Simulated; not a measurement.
**How far is PAW off for YRh?**

```
Y Rh
1.0
     3.40700    0.00000    0.00000
     0.00000    3.40700    0.00000
     0.00000    0.00000    3.40700
Y Rh
1 1
Direct
  0.50000 0.50000 0.50000
  0.00000 0.00000 0.00000
```

Atom numbers follow the list: Y1, Rh2.

The cell is COD entry 2310893, as deposited and not checked against the literature; nothing was relaxed.

Methods: DFT, r2SCAN, PAW with the program's default frozen-core files, scalar-relativistic; DFT, r2SCAN, all-electron LAPW, scalar-relativistic.

For PAW: a Γ-centred 11×11×11 k mesh, Fermi–Dirac smearing of 0.08 eV, cutoff 500 eV, no spin polarisation; the PAW files were made with PBE, and the program remakes their frozen cores for this functional. LAPW targets a basis error of 0.25 meV/atom. The runs share mesh, smearing and spin set-up. Plane-wave (PAW) pressures include the program's estimate of the Pulay term.

Stress and pressure are positive in compression.

Levels count from the Fermi level.

```json
{"quantity": "pressure (GPa)", "PAW": "0.95", "LAPW": "0.95"}
{"quantity": "highest filled level at R (eV)", "PAW": "-0.636", "LAPW": "-0.635"}
{"quantity": "highest filled level at X (eV)", "PAW": "-1.502", "LAPW": "-1.500"}
{"quantity": "lowest empty level at X (eV)", "PAW": "0.445", "LAPW": "0.444"}
{"quantity": "highest filled level at Γ (eV)", "PAW": "-1.830", "LAPW": "-1.829"}
{"quantity": "lowest empty level at Γ (eV)", "PAW": "2.458", "LAPW": "2.460"}
```

Time and hardware: of two timed runs behind this (inputs of 2 atoms), the shorter needed 7.5 s of wall time and the longer 27 s, on one thread (processor not recorded). The program was a development build.
